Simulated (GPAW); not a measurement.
# TlBr (Pm-3m) in GPAW: convergence with density grid spacing (A)

Aim: find how far density grid spacing (A) must go before the results for TlBr settle, at PBE. This setting moves, with any that are tied to it; all else stays.

Program: GPAW 26.7.0. These are calculated values, not measurements. Logs are shortened: lines on timing, memory, paths and dates and some standing lists are left out, and cuts for length are marked. The log counts tension as positive stress, the text compression.

### 1 The crystal as given

Symmetry: Pm-3m, No. 221, cubic system. Conventional cell: a = 3.980 Å, b = 3.980 Å, c = 3.980 Å, α = 90.00°, β = 90.00°, γ = 90.00°. Around Tl (site symmetry m-3m) lie 8 Br at 3.45 Å. Br (site symmetry m-3m) has 8 Tl at 3.45 Å as nearest neighbours.

### 2 With density grid spacing (A) 0.24

Contents of run.py:

```python
from ase.dft.bandgap import bandgap
from ase.io import read, write
from ase.units import GPa
from gpaw import GPAW, PW

atoms = read('POSCAR')

calc = GPAW(mode=PW(600),
            h=0.24,
            xc='PBE',
            kpts={'size': (7, 7, 7), 'gamma': True},
            occupations={'name': 'fermi-dirac', 'width': 0.05},
            nbands=19,
            convergence={'density': 1e-05, 'energy': 1e-05},
            maxiter=100,
            txt='gpaw.txt')
atoms.calc = calc
energy = atoms.get_potential_energy()
forces = atoms.get_forces()
stress = atoms.get_stress()
calc.write('gs.gpw')
write('result.traj', atoms)
print(f'Energy: {energy:.6f} eV')
print('Forces (eV/A):')
print(forces.round(4))
print('Stress (GPa):', (stress / GPa).round(3))
print('Fermi level:', round(calc.get_fermi_level(), 4), 'eV')
print(f'Gap: {bandgap(calc)[0]:.4f} eV, direct: {bandgap(calc, direct=True)[0]:.4f} eV')
```

Contents of POSCAR:

```
TlBr
1.0
    3.9800000000      0.0000000000      0.0000000000
    0.0000000000      3.9800000000      0.0000000000
    0.0000000000      0.0000000000      3.9800000000
Tl Br
1 1
Direct
    0.0000000000      0.0000000000      0.0000000000
    0.5000000000      0.5000000000      0.5000000000
```

Potentials or basis: GPAW PAW data sets (gpaw-data 1.2.1), pw.

Started as:

```sh
> OMP_NUM_THREADS=1 python run.py
```

gpaw.txt:

```text
__  _  _
 | _ |_)|_||  |
 |__||  | ||/\| - 26.7.0

Input parameters:
  mode=PW(ecut=600.0),
  convergence={'density': 1e-05, 'energy': 1e-05},
  h=0.24,
  kpts=MonkhorstPack(size=(7, 7, 7), gamma=True),
  maxiter=100,
  nbands=19,
  occupations=Occupations(name='fermi-dirac', width=0.05),
  xc=XC(name='PBE')

Diagonalizing LCAO Hamiltonian
Converting LCAO to pw mode
   .---------.
  /|         |
 * |         |
 | |   Br    |
 | |         |
 | .---------.
 |/         /
 Tl--------*

Atoms  # Å, Bohr magnetons
|   | symbol |        x |        y |        z |    initial magnetic moments |
|---|--------|----------|----------|----------|-----------------------------|
| 0 |     Tl | 0.000000 | 0.000000 | 0.000000 | ( 0.0000,  0.0000,  0.0000) |
| 1 |     Br | 1.990000 | 1.990000 | 1.990000 | ( 0.0000,  0.0000,  0.0000) |

Unit cell  # Å
| periodic |        x |        y |        z |  lengths |    angles |
|----------|----------|----------|----------|----------|-----------|
|      yes | 3.980000 | 0.000000 | 0.000000 | 3.980000 | 90.000000 |
|      yes | 0.000000 | 3.980000 | 0.000000 | 3.980000 | 90.000000 |
|      yes | 0.000000 | 0.000000 | 3.980000 | 3.980000 | 90.000000 |

Number of symmetries: 48
Symmetry operations  # r_c * U_cc + t_c -> r_c
|    | kind |            matrix            |
|----|------|------------------------------|
|  0 |  E   |  1, 0, 0,  0, 1, 0,  0, 0, 1 |
|  1 |  σ   |  1, 0, 0,  0, 1, 0,  0, 0,-1 |
|  2 |  σ   |  1, 0, 0,  0, 0, 1,  0, 1, 0 |
|  3 |  C4  |  1, 0, 0,  0, 0, 1,  0,-1, 0 |
|  4 |  C4  |  1, 0, 0,  0, 0,-1,  0, 1, 0 |
|  5 |  σ   |  1, 0, 0,  0, 0,-1,  0,-1, 0 |
|  6 |  σ   |  1, 0, 0,  0,-1, 0,  0, 0, 1 |
|  7 |  C2  |  1, 0, 0,  0,-1, 0,  0, 0,-1 |
|  8 |  σ   |  0, 1, 0,  1, 0, 0,  0, 0, 1 |
|  9 |  C2  |  0, 1, 0,  1, 0, 0,  0, 0,-1 |
| 10 |  C3  |  0, 1, 0,  0, 0, 1,  1, 0, 0 |
| 11 |  S6  |  0, 1, 0,  0, 0, 1, -1, 0, 0 |
| 12 |  S6  |  0, 1, 0,  0, 0,-1,  1, 0, 0 |
| 13 |  C3  |  0, 1, 0,  0, 0,-1, -1, 0, 0 |
| 14 |  C4  |  0, 1, 0, -1, 0, 0,  0, 0, 1 |
[... 139 lines left out ...]
  Pratt-step length: 0.05
  Maximum mixing coefficient: 0.75
  Old densities: 10
  SVD Regularization: 0.005
  Good broyden scale: 1.0
  Trust region scale: 1.0
  Backstep threshold: 4.0
  History deletion threshold: 6.0
  Fourier metric: weight=20.0, sigma=0.015

occupation numbers:
  Fermi-Dirac:
    width: 0.0500  # eV

poisson solver:
  ecut: 4800.0  # eV

xc functional:
  name: PBE with 2 nearest neighbor stencil

convergence criteria:
- Maximum integral of absolute [dens]ity change: 1e-05 electrons / valence electron
- Maximum [total energy] change in last 3 cyles: 1e-05 eV / valence electron
- Maximum integral of absolute [eigenst]ate change: 4e-08 eV^2 / valence electron
maximum number of iterations: 100

SCF iterations
|iter     | |      energy | eigst |  dens |
|---------|-|-------------|-------|-------|
|iter:   1| |   -6.002602 | -0.96 |       |
|iter:   2| |   -5.951530 | -2.86 | -1.36 |
|iter:   3| |   -5.763271 | -2.21 | -1.40 |
|iter:   4| |   -5.763303 | -4.08 | -1.97 |
|iter:   5| |   -5.763696 | -4.55 | -2.37 |
|iter:   6| |   -5.763727 | -5.82 | -3.21 |
|iter:   7| |   -5.763732c| -6.71 | -3.72 |
|iter:   8| |   -5.763732c| -7.99c| -4.66 |
|iter:   9| |   -5.763732c| -8.09c| -5.43c|

Converged in 9 steps
Energy contributions relative to reference atoms: (reference = -620947.228001)

Energy contributions:
  Kinetic:          13.392614
  Coulomb:         -13.733863
  Zero:              0.026243
  External:          0.000000
  Xc:               -5.448726
  Entropy:          -0.000000
  Spinorbit:         0.000000
  ----------------------------
  Free energy:      -5.763732
  Extrapolated:     -5.763732

dipole moment: (-16.491040, -16.491040, -16.491040)  # |e|*Ang

Fermi level: 4.070
Eigenvalues  # (at kpt = [0.000, 0.000, 0.000])
| band index |      eig [eV] | occ [0-2] |
|------------|---------------|-----------|
|          0 |       -10.582 |     2.000 |
|        ... |               |           |
|          2 |        -6.950 |     2.000 |
|          3 |        -6.776 |     2.000 |
|          4 |        -6.776 |     2.000 |
|          5 |        -6.776 |     2.000 |
|          6 |        -1.453 |     2.000 |
|          7 |         1.837 |     2.000 |
[... 9 lines left out ...]
|         17 |        16.610 |     0.000 |
|         18 |        16.610 |     0.000 |

Gap: 2.256 eV
Transition (v -> c):
  (s=0, k=10, n=9, [0.43, 0.00, 0.00]) -> (s=0, k=10, n=10, [0.43, 0.00, 0.00])
No difference between direct/indirect transitions

Forces  # eV/Ang
|        x |        y |       z |
|----------|----------|---------|
|  0.00000 |  0.00000 | 0.00000 |  # Tl   0
| -0.00000 | -0.00000 | 0.00000 |  # Br   1

Stress tensor  # eV/Ang^3
|         x |         y |         z |
|-----------|-----------|-----------|
| -0.007171 |  0.000000 |  0.000000 |
|  0.000000 | -0.007171 |  0.000000 |
|  0.000000 |  0.000000 | -0.007171 |

# Writing to gs.gpw (mode='')
```

It took 6.1 s on 1 thread of Intel Xeon 6975P-C (Granite Rapids), shared host; peak memory 0.15 GiB.

Results:

```
Free energy            : -5.7637 eV
Pressure               : 1.1 GPa
Band gap on the k mesh : 2.26 eV, direct
```

### 3 With density grid spacing (A) 0.2

Changes to run.py since step 2:

```diff
@@ -8,3 +8,3 @@
 calc = GPAW(mode=PW(600),
-            h=0.24,
+            h=0.2,
             xc='PBE',
```

POSCAR is that of step 2.

Potentials or basis: GPAW PAW data sets (gpaw-data 1.2.1), pw.

Started as:

```sh
> OMP_NUM_THREADS=1 python run.py
```

Run time: 5.7 s. Hardware: 1 thread of Intel Xeon 6975P-C (Granite Rapids), shared host; peak memory 0.16 GiB.

What came out:

- Free energy: -5.7637 eV
- Pressure: 1.2 GPa
- Band gap on the k mesh: 2.26 eV, direct

### 4 With density grid spacing (A) 0.17

Changes to run.py since step 3:

```diff
@@ -8,3 +8,3 @@
 calc = GPAW(mode=PW(600),
-            h=0.2,
+            h=0.17,
             xc='PBE',
```

POSCAR is that of step 3.

Started as:

```sh
> OMP_NUM_THREADS=1 python run.py
```

Wall time 7.4 s (1 thread of Intel Xeon 6975P-C (Granite Rapids), shared host); peak memory 0.16 GiB.

What came out:

- Free energy: -5.7632 eV
- Pressure: 1.1 GPa
- Band gap on the k mesh: 2.26 eV, direct

### 5 With density grid spacing (A) 0.15

Changes to run.py since step 4:

```diff
@@ -8,3 +8,3 @@
 calc = GPAW(mode=PW(600),
-            h=0.17,
+            h=0.15,
             xc='PBE',
```

POSCAR is that of step 4.

Started as:

```sh
> OMP_NUM_THREADS=1 python run.py
```

Run time: 10 s. Hardware: 1 thread of Intel Xeon 6975P-C (Granite Rapids), shared host; peak memory 0.17 GiB.

The run converged. Its results:

```
Free energy            : -5.7630 eV
Pressure               : 1.1 GPa
Band gap on the k mesh : 2.26 eV, direct
```

### 6 With density grid spacing (A) 0.13

Changes to run.py since step 5:

```diff
@@ -8,3 +8,3 @@
 calc = GPAW(mode=PW(600),
-            h=0.15,
+            h=0.13,
             xc='PBE',
```

POSCAR is that of step 5.

Potentials or basis: GPAW PAW data sets (gpaw-data 1.2.1), pw.

Started as:

```sh
> OMP_NUM_THREADS=1 python run.py
```

Run time: 8.9 s. Hardware: 1 thread of Intel Xeon 6975P-C (Granite Rapids), shared host; peak memory 0.19 GiB.

It converged, with:

| Property | Result |
| --- | --- |
| Free energy | -5.7629 eV |
| Pressure | 1.1 GPa |
| Band gap on the k mesh | 2.26 eV, direct |

### 7 With density grid spacing (A) 0.11

Changes to run.py since step 6:

```diff
@@ -8,3 +8,3 @@
 calc = GPAW(mode=PW(600),
-            h=0.13,
+            h=0.11,
             xc='PBE',
```

POSCAR is that of step 6.

Started as:

```sh
> OMP_NUM_THREADS=1 python run.py
```

Wall time 18 s (1 thread of Intel Xeon 6975P-C (Granite Rapids), shared host); peak memory 0.23 GiB.

The run converged. Its results:

| Item | Value |
| --- | --- |
| Free energy | -5.7628 eV |
| Pressure | 1.1 GPa |
| Band gap on the k mesh | 2.26 eV, direct |

### 8 With density grid spacing (A) 0.09

Changes to run.py since step 7:

```diff
@@ -8,3 +8,3 @@
 calc = GPAW(mode=PW(600),
-            h=0.11,
+            h=0.09,
             xc='PBE',
```

POSCAR is that of step 7.

Started as:

```sh
> OMP_NUM_THREADS=1 python run.py
```

Wall time 31 s (1 thread of Intel Xeon 6975P-C (Granite Rapids), shared host); peak memory 0.26 GiB.

The run converged. Its results:

```
Free energy            : -5.7628 eV
Pressure               : 1.1 GPa
Band gap on the k mesh : 2.26 eV, direct
```

### 9 The series at a glance

| density grid spacing (A) | energy less the tightest run, at zero smearing (meV/atom) | SCF cycles | CPU time (s) | peak memory (GiB) |
| --- | --- | --- | --- | --- |
| 0.24 | -0.46 | 9 | 6.1 | 0.15 |
| 0.2 | -0.43 | 9 | 5.7 | 0.16 |
| 0.17 | -0.18 | 9 | 7.4 | 0.16 |
| 0.15 | -0.11 | 9 | 10 | 0.17 |
| 0.13 | -0.05 | 9 | 8.9 | 0.19 |
| 0.11 | -0.01 | 9 | 18 | 0.23 |
| 0.09 | 0.00 | 9 | 31 | 0.26 |

Against the tightest run, the energy stays within 1 meV/atom from 0.24 on. The tightest run that finished is the yardstick and may itself not be fully converged.

Caveats: spin-orbit coupling is left out, which as a rule narrows the gap of such compounds by several tenths of an eV; an odd mesh through Γ misses points on the zone boundary, where band edges often lie.
